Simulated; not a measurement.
CuO:

```
Cu O
1.0
     2.87950    0.00000    0.00000
     0.03907    2.87928    0.00000
     0.01750    0.01724    5.17634
Cu O
2 2
Direct
  0.00000 0.50000 0.00000
  0.50000 0.00000 0.50000
  0.99842 0.00167 0.74989
  0.00158 0.99833 0.25011
```

The cell comes from a database or a generator and needn't be the stable form of this composition.

Program: an electronic-structure code. Alike in all runs: level PBE; no spin polarisation; cell as given; k mesh 9 × 9 × 5; smearing fermi-dirac 0.05 eV. Hardware: 2 threads of Arm Neoverse V2 (shared host).

Order these runs on this cell by their wall time, lowest first.
A. task single point; potentials or basis built-in PAW; cutoff (eV) 500
B. task band structure; potentials or basis JTH PAW; cutoff (eV) 1380; points for each segment of the path 14
C. task density of states; potentials or basis built-in PAW; cutoff (eV) 420

A (6.2 s), C (15 s), B (40 s).

Caveats: the run has no spin polarisation; semilocal functionals often make such compounds metallic where correlation or magnetic order opens a gap, which also shifts bond lengths.
